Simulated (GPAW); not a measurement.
# YbN (Fm-3m) in GPAW: reference runs

How does YbN come out in PBE? The cell is run as given.

All numbers are computed with GPAW 26.7.0; they aren't measurements. Logs are shortened: lines on timing, memory, paths and dates and some standing lists are left out, and cuts for length are marked. The log counts tension as positive stress, the text compression.

## Step 1: The crystal as given

The structure is cubic, space group Fm-3m (No. 225). The conventional cell has a = 4.785 Å, b = 4.785 Å, c = 4.785 Å, α = 90.00°, β = 90.00°, γ = 90.00°. Yb (site symmetry m-3m) is surrounded by 6 N at 2.39 Å. Around N (site symmetry m-3m) lie 6 Yb at 2.39 Å.

## Step 2: Single point, PBE, collinear spin, ferromagnetic start

run.py reads:

```python
from ase import Atoms
from ase.dft.bandgap import bandgap
from ase.io import write
from ase.units import GPa
from gpaw import GPAW, PW

atoms = Atoms(['Yb', 'N'],
              cell=[[0.0, 2.3926, 2.3926],
                    [2.3926, 0.0, 2.3926],
                    [2.3926, 2.3926, 0.0]],
              scaled_positions=[[0.0, 0.0, 0.0],
                                [0.5, 0.5, 0.5]],
              pbc=True)
atoms.set_initial_magnetic_moments([1.0, 0.0])

calc = GPAW(mode=PW(800),
            xc='PBE',
            kpts={'size': (10, 10, 10), 'gamma': True},
            occupations={'name': 'fermi-dirac', 'width': 0.05},
            nbands=29,
            convergence={'density': 1e-05, 'energy': 1e-05},
            maxiter=150,
            txt='gpaw.txt')
atoms.calc = calc
energy = atoms.get_potential_energy()
forces = atoms.get_forces()
stress = atoms.get_stress()
calc.write('gs.gpw')
write('result.traj', atoms)
print(f'Energy: {energy:.6f} eV')
print('Forces (eV/A):')
print(forces.round(4))
print('Stress (GPa):', (stress / GPa).round(3))
print('Moments:', calc.get_magnetic_moments().round(3))
print('Fermi level:', round(calc.get_fermi_level(), 4), 'eV')
print(f'Gap: {bandgap(calc)[0]:.4f} eV, direct: {bandgap(calc, direct=True)[0]:.4f} eV')
```

Potentials or basis: GPAW PAW data sets (gpaw-data 1.2.1), pw.

Started as:

```bash
OMP_NUM_THREADS=1 python run.py
```

gpaw.txt:

```text
__  _  _
 | _ |_)|_||  |
 |__||  | ||/\| - 26.7.0

Input parameters:
  mode=PW(ecut=800.0),
  convergence={'density': 1e-05, 'energy': 1e-05},
  kpts=MonkhorstPack(size=(10, 10, 10), gamma=True),
  maxiter=150,
  nbands=29,
  occupations=Occupations(name='fermi-dirac', width=0.05),
  xc=XC(name='PBE')

Diagonalizing LCAO Hamiltonian
Converting LCAO to pw mode

               N

       Yb

Atoms  # Å, Bohr magnetons
|   | symbol |        x |        y |        z |    initial magnetic moments |
|---|--------|----------|----------|----------|-----------------------------|
| 0 |     Yb | 0.000000 | 0.000000 | 0.000000 | ( 0.0000,  0.0000,  1.0000) |
| 1 |      N | 2.392600 | 2.392600 | 2.392600 | ( 0.0000,  0.0000,  0.0000) |

Unit cell  # Å
| periodic |        x |        y |        z |  lengths |    angles |
|----------|----------|----------|----------|----------|-----------|
|      yes | 0.000000 | 2.392600 | 2.392600 | 3.383647 | 60.000000 |
|      yes | 2.392600 | 0.000000 | 2.392600 | 3.383647 | 60.000000 |
|      yes | 2.392600 | 2.392600 | 0.000000 | 3.383647 | 60.000000 |

Number of symmetries: 48
Symmetry operations  # r_c * U_cc + t_c -> r_c
|    | kind |            matrix            |
|----|------|------------------------------|
|  0 |  σ   |  1, 0, 0,  1, 0,-1,  1,-1, 0 |
|  1 |  C2  |  1, 0, 0,  1,-1, 0,  1, 0,-1 |
|  2 |  E   |  1, 0, 0,  0, 1, 0,  0, 0, 1 |
|  3 |  σ   |  1, 0, 0,  0, 0, 1,  0, 1, 0 |
|  4 |  C4  |  1, 0,-1,  1, 0, 0,  1,-1, 0 |
|  5 |  S6  |  1, 0,-1,  1,-1, 0,  1, 0, 0 |
|  6 |  σ   |  1, 0,-1,  0, 1,-1,  0, 0,-1 |
|  7 |  C3  |  1, 0,-1,  0, 0,-1,  0, 1,-1 |
|  8 |  S6  |  1,-1, 0,  1, 0, 0,  1, 0,-1 |
|  9 |  C4  |  1,-1, 0,  1, 0,-1,  1, 0, 0 |
| 10 |  C3  |  1,-1, 0,  0,-1, 1,  0,-1, 0 |
| 11 |  σ   |  1,-1, 0,  0,-1, 0,  0,-1, 1 |
| 12 |  σ   |  0, 1, 0,  1, 0, 0,  0, 0, 1 |
| 13 |  C4  |  0, 1, 0,  0, 1,-1, -1, 1, 0 |
| 14 |  C3  |  0, 1, 0,  0, 0, 1,  1, 0, 0 |
| 15 |  S6  |  0, 1, 0, -1, 1, 0,  0, 1,-1 |
| 16 |  C2  |  0, 1,-1,  1, 0,-1,  0, 0,-1 |
| 17 |  σ   |  0, 1,-1,  0, 1, 0, -1, 1, 0 |
| 18 |  S4  |  0, 1,-1,  0, 0,-1,  1, 0,-1 |
| 19 |  C4  |  0, 1,-1, -1, 1, 0,  0, 1, 0 |
| 20 |  C3  |  0, 0, 1,  1, 0, 0,  0, 1, 0 |
| 21 |  σ   |  0, 0, 1,  0, 1, 0,  1, 0, 0 |
| 22 |  S6  |  0, 0, 1,  0,-1, 1, -1, 0, 1 |
| 23 |  C4  |  0, 0, 1, -1, 0, 1,  0,-1, 1 |
| 24 |  S4  |  0, 0,-1,  1, 0,-1,  0, 1,-1 |
| 25 |  C3  |  0, 0,-1,  0, 1,-1,  1, 0,-1 |
| 26 |  C2  |  0, 0,-1,  0,-1, 0, -1, 0, 0 |
| 27 |  S6  |  0, 0,-1, -1, 0, 0,  0,-1, 0 |
| 28 |  S4  |  0,-1, 1,  1,-1, 0,  0,-1, 0 |
| 29 |  C4  |  0,-1, 1,  0, 0, 1, -1, 0, 1 |
| 30 |  C2  |  0,-1, 1,  0,-1, 0,  1,-1, 0 |
| 31 |  σ   |  0,-1, 1, -1, 0, 1,  0, 0, 1 |
| 32 |  C3  |  0,-1, 0,  1,-1, 0,  0,-1, 1 |
| 33 |  S6  |  0,-1, 0,  0, 0,-1, -1, 0, 0 |
| 34 |  S4  |  0,-1, 0,  0,-1, 1,  1,-1, 0 |
| 35 |  C2  |  0,-1, 0, -1, 0, 0,  0, 0,-1 |
| 36 |  C2  | -1, 1, 0,  0, 1, 0,  0, 1,-1 |
| 37 |  S6  | -1, 1, 0,  0, 1,-1,  0, 1, 0 |
| 38 |  S4  | -1, 1, 0, -1, 0, 1, -1, 0, 0 |
| 39 |  C3  | -1, 1, 0, -1, 0, 0, -1, 0, 1 |
| 40 |  S6  | -1, 0, 1,  0, 0, 1,  0,-1, 1 |
| 41 |  C2  | -1, 0, 1,  0,-1, 1,  0, 0, 1 |
| 42 |  C3  | -1, 0, 1, -1, 1, 0, -1, 0, 0 |
| 43 |  S4  | -1, 0, 1, -1, 0, 0, -1, 1, 0 |
| 44 |  C2  | -1, 0, 0,  0, 0,-1,  0,-1, 0 |
| 45 |  i   | -1, 0, 0,  0,-1, 0,  0, 0,-1 |
| 46 |  σ   | -1, 0, 0, -1, 1, 0, -1, 0, 1 |
| 47 |  C2  | -1, 0, 0, -1, 0, 1, -1, 1, 0 |

BZ-sampling:
  Number of BZ points: 1000
  Number of IBZ points: 47

  Monkhorst-Pack size: [10, 10, 10]
  Monkhorst-Pack shift: [0.05, 0.05, 0.05]

K-points  # in reciprocal-cell coordinates
|     |                                coordinates |     weight |
|-----|--------------------------------------------|------------|
|   0 | (  0.00000000,   0.00000000,   0.00000000) | 0.00100000 |
|   1 | (  0.10000000,   0.10000000,   0.00000000) | 0.00600000 |
|   2 | (  0.10000000,   0.10000000,   0.10000000) | 0.00800000 |
|   3 | (  0.20000000,   0.10000000,   0.10000000) | 0.01200000 |
|   4 | (  0.20000000,   0.20000000,   0.00000000) | 0.00600000 |
|   5 | (  0.20000000,   0.20000000,   0.10000000) | 0.02400000 |
|   6 | (  0.20000000,   0.20000000,   0.20000000) | 0.00800000 |
|   7 | (  0.30000000,   0.20000000,   0.10000000) | 0.02400000 |
|   8 | (  0.30000000,   0.20000000,   0.20000000) | 0.02400000 |
|   9 | (  0.30000000,   0.30000000,   0.00000000) | 0.00600000 |
| ... |                                            |            |
|  46 | (  0.50000000,   0.50000000,   0.50000000) | 0.00400000 |

Plane wave coefficients: 1422
Cutoff: 800.0 eV

Spin-components: 2 (collinear spins)
Bands:           29
Projectors:      13
Spin-degeneracy: 1
Datatype:        complex128

Density:
  Valence electrons: 29.0
  Components: 2
  Grid points: [24 24 24]
  Charge: 0.0  # |e|

Potential:
  Grid points: [24 24 24]

species:
  Yb:
    name:    Ytterbium
    Z:       70.0
    valence: 24
    core:    46
    charge:  0.0  # [|e|]
    compensation charges:
      type: gauss
      rc: 0.35  # [Å]
      lmax: 2
    cutoffs:
      filter: 1.17  # [Å]
      core: 1.64  # [Å]
    projectors
    | kind |    occ | energy [eV] | rcut [Å] |
    |------|--------|-------------|----------|
    |   5s |  2.000 |     -54.928 |    1.164 |
    |   6s |  2.000 |      -3.920 |    1.164 |
    |   5p |  6.000 |     -27.426 |    1.164 |
    |   6p |  0.000 |      -1.107 |    1.164 |
    |   5d |  0.000 |      -0.667 |    1.164 |
    |   4f | 14.000 |      -3.009 |    1.164 |
    |    d |        |      26.544 |    1.164 |
    |    f |        |      24.202 |    1.164 |

    Using partial waves for Yb as LCAO basis

  N:
    name:    Nitrogen
    Z:       7.0
    valence: 5
    core:    2
    charge:  0.0  # [|e|]
    compensation charges:
      type: gauss
      rc: 0.18  # [Å]
      lmax: 2
    cutoffs:
      filter: 1.11  # [Å]
      core: 0.96  # [Å]
    projectors
    | kind |    occ | energy [eV] | rcut [Å] |
    |------|--------|-------------|----------|
    |   2s |  2.000 |     -18.583 |    0.603 |
    |   2p |  3.000 |      -7.089 |    0.529 |
    |    s |        |       8.629 |    0.603 |
    |    p |        |      20.123 |    0.529 |
    |    d |        |       0.000 |    0.577 |

    Using partial waves for N as LCAO basis

Reference energy: -384066.994146  # eV

eigensolver:
  PPCG
  Converge bands: occupied
  niter=2

density mixing:
  MSR1-Mixer
  Pratt-step length: 0.05
  Maximum mixing coefficient: 0.75
  Old densities: 10
  SVD Regularization: 0.005
  Good broyden scale: 1.0
  Trust region scale: 1.0
  Backstep threshold: 4.0
  History deletion threshold: 6.0
  Fourier metric: weight=20.0, sigma=0.015

occupation numbers:
  Fermi-Dirac:
    width: 0.0500  # eV

poisson solver:
  ecut: 6400.0  # eV

xc functional:
[... 7 lines left out ...]

SCF iterations
|iter     | |      energy | eigst |  dens |  magmom |
|---------|-|-------------|-------|-------|---------|
|iter:   1| |  -14.580938 | -0.31 |       |  +0.8298|
|iter:   2| |  -13.393966 | -2.26 | -0.96 |  +0.7972|
|iter:   3| |  -12.020033 | -1.26 | -1.02 |  +0.6247|
|iter:   4| |  -12.128419 | -2.07 | -1.31 |  +0.6393|
|iter:   5| |  -11.848336 | -2.33 | -1.31 |  +0.5787|
|iter:   6| |  -11.899286 | -2.81 | -1.77 |  +0.4424|
|iter:   7| |  -11.856048 | -3.07 | -1.73 |  +0.3938|
|iter:   8| |  -11.856388 | -5.57 | -2.61 |  +0.3742|
|iter:   9| |  -11.856245 | -4.63 | -2.66 |  +0.3232|
|iter:  10| |  -11.856327c| -5.54 | -2.80 |  +0.2725|
|iter:  11| |  -11.856494c| -5.27 | -2.76 |  +0.2568|
|iter:  12| |  -11.856900 | -4.97 | -2.83 |  +0.2116|
|iter:  13| |  -11.856845 | -6.10 | -3.00 |  +0.1884|
|iter:  14| |  -11.856892c| -6.17 | -3.21 |  +0.1591|
|iter:  15| |  -11.856965c| -5.74 | -3.38 |  +0.1060|
|iter:  16| |  -11.857037c| -5.83 | -3.64 |  +0.0523|
|iter:  17| |  -11.857045c| -5.86 | -3.82 |  -0.0028|
|iter:  18| |  -11.857063c| -6.49 | -3.80 |  -0.0302|
|iter:  19| |  -11.857094c| -7.01 | -4.22 |  -0.0174|
|iter:  20| |  -11.857087c| -7.24 | -4.22 |  -0.0062|
|iter:  21| |  -11.857081c| -7.87c| -4.49 |  -0.0068|
|iter:  22| |  -11.857086c| -8.29c| -4.91 |  -0.0039|
|iter:  23| |  -11.857078c| -8.21c| -4.73 |  -0.0009|
|iter:  24| |  -11.857082c| -8.23c| -4.76 |  +0.0002|
|iter:  25| |  -11.857082c| -8.48c| -5.39c|  +0.0001|

Converged in 25 steps
Energy contributions relative to reference atoms: (reference = -384066.994146)

Energy contributions:
  Kinetic:         -74.366289
  Coulomb:          67.162781
  Zero:              1.046274
  External:          0.000000
  Xc:               -5.685232
  Entropy:          -0.029231
  Spinorbit:         0.000000
  ----------------------------
  Free energy:     -11.871698
  Extrapolated:    -11.857082

dipole moment: (-22.336754, -22.336754, -22.336754)  # |e|*Ang

Total magnetic moment: (0.000000, 0.000000, 0.000112)

Local magnetic moments
|        x |        y |        z |
|----------|----------|----------|
| 0.000000 | 0.000000 | 0.000094 |  # Yb   0
| 0.000000 | 0.000000 | 0.000008 |  # N    1

Fermi level: 9.713
Eigenvalues  # (at kpt = [0.000, 0.000, 0.000])
| band index |      eig [eV] | occ [0-1] |      eig [eV] | occ [0-1] |
|------------|---------------|-----------|---------------|-----------|
|          0 |       -40.825 |     1.000 |       -40.825 |     1.000 |
|        ... |               |           |               |           |
|          4 |        -3.748 |     1.000 |        -3.748 |     1.000 |
|          5 |         8.348 |     1.000 |         8.348 |     1.000 |
|          6 |         8.348 |     1.000 |         8.348 |     1.000 |
|          7 |         8.348 |     1.000 |         8.348 |     1.000 |
|          8 |         9.135 |     1.000 |         9.135 |     1.000 |
|          9 |         9.339 |     0.999 |         9.339 |     0.999 |
|         10 |         9.339 |     0.999 |         9.339 |     0.999 |
|         11 |         9.339 |     0.999 |         9.339 |     0.999 |
|         12 |        10.661 |     0.000 |        10.661 |     0.000 |
|         13 |        10.661 |     0.000 |        10.661 |     0.000 |
|         14 |        10.661 |     0.000 |        10.661 |     0.000 |
|         15 |        13.838 |     0.000 |        13.838 |     0.000 |
|         16 |        14.062 |     0.000 |        14.062 |     0.000 |
|         17 |        14.062 |     0.000 |        14.062 |     0.000 |
|         18 |        14.062 |     0.000 |        14.062 |     0.000 |
|         19 |        16.404 |     0.000 |        16.404 |     0.000 |
|        ... |               |           |               |           |
|         28 |        39.463 |     0.000 |        39.463 |     0.000 |

No gap
No difference between direct/indirect transitions

Forces  # eV/Ang
|       x |        y |        z |
|---------|----------|----------|
| 0.00000 | -0.00000 | -0.00000 |  # Yb   0
| 0.00000 |  0.00000 |  0.00000 |  # N    1

Stress tensor  # eV/Ang^3
|         x |         y |         z |
|-----------|-----------|-----------|
| -0.019048 |  0.000000 |  0.000000 |
|  0.000000 | -0.019048 |  0.000000 |
|  0.000000 |  0.000000 | -0.019048 |

# Writing to gs.gpw (mode='')
```

It took 3.5 min on 1 thread of Intel Xeon Platinum 8375C at 2.90GHz (Ice Lake), shared host; peak memory 0.25 GiB.

What came out:

| Item | Value |
| --- | --- |
| Free energy | -11.8717 eV |
| Pressure | 3.1 GPa |
| Band gap on the k mesh | none (metal or under the smearing width) |
| Net moment | 0.00 μB per cell |

Caveat: one-centre terms of the f shell are cut off; spin-orbit coupling is left out, which moves the levels of the heavy elements; without U or exact exchange the f levels are misplaced, which can close gaps and shift moments and volumes.
